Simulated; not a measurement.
**ZrS2 with Si replacing Zr: what each run costs**

ZrS2 with Si replacing Zr, neutral cell. Cell: 54 atoms, space group P-3m1, a = 11.074 Å, b = 11.074 Å, c = 12.082 Å, α = 90.00°, β = 90.00°, γ = 120.00°.

All runs are DFT with the program on 4 threads of Arm Neoverse V2 (aarch64; 8 cores open to the job, memory cap 8.0 GiB, no GPU), a shared host.

Task: Rank the runs by wall time, shortest first.
A. relaxation of the ions, PBE, 420 eV, 2×2×2 k-points, smearing 0.01 eV
B. single point at relaxed positions, r2SCAN, 500 eV, 2×2×2 k-points, smearing 0.01 eV
C. single point, PBE, 420 eV, 2×2×2 k-points, smearing 0.01 eV

Result: C (47 s, 6.3 GiB), B (95 s, 6.5 GiB), A (2.8 min, 6.8 GiB).
